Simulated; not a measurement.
Guessed and relaxed cells of ZrSnTe

Recipe of this trial structure of ZrSnTe: random cell by space group and Wyckoff sites (P4mm, No. 99). The dimensions are guesses.

start.cif

```cif
data_structure
_symmetry_space_group_name_H-M 'P4mm'
_symmetry_Int_Tables_number 99
_cell_length_a 4.6247
_cell_length_b 4.6247
_cell_length_c 4.5490
_cell_angle_alpha 90.000
_cell_angle_beta 90.000
_cell_angle_gamma 90.000
_cell_volume 97.29
loop_
_atom_site_label
_atom_site_type_symbol
_atom_site_symmetry_multiplicity
_atom_site_Wyckoff_symbol
_atom_site_fract_x
_atom_site_fract_y
_atom_site_fract_z
_atom_site_occupancy
Zr1 Zr 1 a 0.00000 0.00000 0.37943 1
Sn1 Sn 1 b 0.50000 0.50000 0.79722 1
Te1 Te 1 b 0.50000 0.50000 0.27944 1
```

Method: DFT PBE, scalar-relativistic, plane waves, PAW. Cutoff 420 eV, Gaussian smearing, Γ-centred meshes. Cell and atoms relax first on a coarse mesh and then on a finer one. In between, the cell is made exact in the group found at 0.06 Å. In metals the finer mesh still leaves noise of several meV/atom or more. The steps can't lower the symmetry of their start. No spin polarisation in the relaxation; trial moments died out in a coarse test.

end.cif

```cif
data_structure
_symmetry_space_group_name_H-M 'P4mm'
_symmetry_Int_Tables_number 99
_cell_length_a 3.5715
_cell_length_b 3.5715
_cell_length_c 6.4429
_cell_angle_alpha 90.000
_cell_angle_beta 90.000
_cell_angle_gamma 90.000
_cell_volume 82.18
loop_
_atom_site_label
_atom_site_type_symbol
_atom_site_symmetry_multiplicity
_atom_site_Wyckoff_symbol
_atom_site_fract_x
_atom_site_fract_y
_atom_site_fract_z
_atom_site_occupancy
Zr1 Zr 1 a 0.00000 0.00000 0.47043 1
Sn1 Sn 1 b 0.50000 0.50000 0.75953 1
Te1 Te 1 b 0.50000 0.50000 0.22613 1
```

The symmetry stays P4mm (No. 99). The volume per atom shrinks by 15.5 %, from 32.4 to 27.4 Å³. The shortest distance goes from 2.19 Å (Sn–Te) to 2.98 Å (Zr–Te). The ratio c/a of the conventional cell changes by a factor of 1.83. The energy falls by about 2.8 eV/atom (the start's value is from the coarse mesh).

* Volume per atom: 27.39 Å³
* Density: 6.82 g/cm³
* Formation energy: −0.44 eV/atom
* Gap on the 14×14×8 mesh of the 3-atom cell: 0 eV (a metal)

Energies over the elements count from the elements' standard structures at the same level, with no fitted energy shifts. The references include grey tin.

The last run used Gaussian smearing of 0.10 eV. Spin–orbit coupling, which can matter for Te, is left out. The reference form of Te is held partly by dispersion forces, which this level lacks. A structure relaxed within its symmetry needn't be a true minimum. In all, the 4 runs took 5.3 min on 1 thread of Arm Neoverse V1 (shared host). Another cell of ZrSnTe relaxed alike, in P4/nmm (a Materials Project cell), lies 242 meV/atom lower, so this cell isn't the stable form at this level.
